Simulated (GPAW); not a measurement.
Runs of GPAW 26.7.0 on BN. It takes space group P6_3mc (No. 186, hexagonal). Conventional cell: a = 2.554 Å, b = 2.554 Å, c = 4.227 Å, α = 90.00°, β = 90.00°, γ = 120.00°. N (site symmetry 3m) is surrounded by 4 B at 1.57 to 1.58 Å. Around B (site symmetry 3m) lie 4 N at 1.57 to 1.58 Å. Measurements of this composition are mostly on another form, of space group No. 194.

| task | level | potentials or basis | cell | k mesh | cutoff (eV) | smearing | response ecut | eta | maxiter | response k mesh | domega0 | gap on the mesh (eV) | pressure (GPa) | largest force (eV/Å) |
| --- | --- | --- | --- | --- | --- | --- | --- | --- | --- | --- | --- | --- | --- | --- |
| optical spectrum | LDA | the program's PAW data sets (release 1.2.1) made for this functional, pw | as given | 10 × 10 × 5 | 600 | fermi-dirac 0.001 eV | 50 eV | 0.1 eV | 150 | 15 × 15 × 8 | 0.05 eV | 5.16 | - | - |
| relaxation of cell and atoms | PBEsol | PAW data sets generated in the run's folder for this functional, pw | relaxed to 5 GPa | 9 × 9 × 5 | 800 | fermi-dirac 0.05 eV | - | - | 150 | - | - | (a) | 5.0 | 0.01 |
| optical spectrum | PBEsol | PAW data sets generated in the run's folder for this functional, pw | as given | 10 × 10 × 5 | 600 | fermi-dirac 0.001 eV | 50 eV | 0.1 eV | 150 | 15 × 15 × 8 | 0.05 eV | 5.16 | - | - |
| relaxation of cell and atoms | PBEsol | PAW data sets generated in the run's folder for this functional, pw | relaxed to 2 GPa | 9 × 9 × 5 | 800 | fermi-dirac 0.05 eV | - | - | 150 | - | - | 4.94 | 2.0 | 0.01 |
| single point | LDA | the program's PAW data sets (release 1.2.1) made for this functional, pw | as given | 10 × 10 × 5 | 600 | fermi-dirac 0.05 eV | - | - | 120 | - | - | 5.16 | (c) | (b) |
| relaxation of cell and atoms | PBEsol | PAW data sets generated in the run's folder for this functional, pw | relaxed to 20 GPa | 9 × 9 × 5 | 800 | fermi-dirac 0.05 eV | - | - | 150 | - | - | 4.84 | 19.9 | 0.01 |
| single point | TB-mBJ | GPAW PAW data sets for LDA (gpaw-data 1.2.1), pw | as given | 10 × 10 × 6 | 800 | fermi-dirac 0.05 eV | - | - | 150 | - | - | 6.95 | - | - |
| relaxation of cell and atoms | PBEsol | PAW data sets generated in the run's folder for this functional, pw | relaxed to 30 GPa | 9 × 9 × 5 | 800 | fermi-dirac 0.05 eV | - | - | 150 | - | - | 4.79 | 29.9 | 0.01 |
| relaxation of cell and atoms | PBEsol | PAW data sets generated in the run's folder for this functional, pw | relaxed to 10 GPa | 9 × 9 × 5 | 800 | fermi-dirac 0.05 eV | - | - | 150 | - | - | 4.90 | 10.0 | 0.01 |
| optical spectrum | RPBE | the program's PAW data sets (release 1.2.1) made for this functional, pw | as given | 10 × 10 × 5 | 600 | fermi-dirac 0.001 eV | 50 eV | 0.1 eV | 150 | 15 × 15 × 8 | 0.05 eV | 5.45 | - | - |

Alike in all rows: no spin polarisation.

Estimate the missing entries.

(a) 4.92; (b) 0.02; (c) -26.8.

Caveats: an odd mesh through Γ misses points on the zone boundary, where band edges often lie (some runs); the real-space grid changes only in steps as the cell moves (some runs); the long-wavelength limit can be off by a per cent or two (some runs); independent-particle spectra lack excitons (some runs); the cutoff is short for stress and forces, so pressures can be off by a GPa or more (some runs); so large a pressure means that the cell lies far from this level's equilibrium, or that cutoff or potentials fall short (some runs); a model potential gives levels but no total energy (some runs).

Runs at the PBE level aren't shown here.

Timing: 10 timed runs behind this (inputs of 4 atoms) needed 14 s to 6.6 min of wall time each (median 3.3 min), on one thread of Arm Neoverse V1 or Intel Xeon at 2.5 GHz (Skylake/Cascade Lake). For example: LDA single point, 14 s; PBEsol cell relaxation (5 runs), 2.9 to 3.4 min each; TB-mBJ single point, 6.6 min. This isn't a like-for-like benchmark. The hosts were shared, so the times are rough.
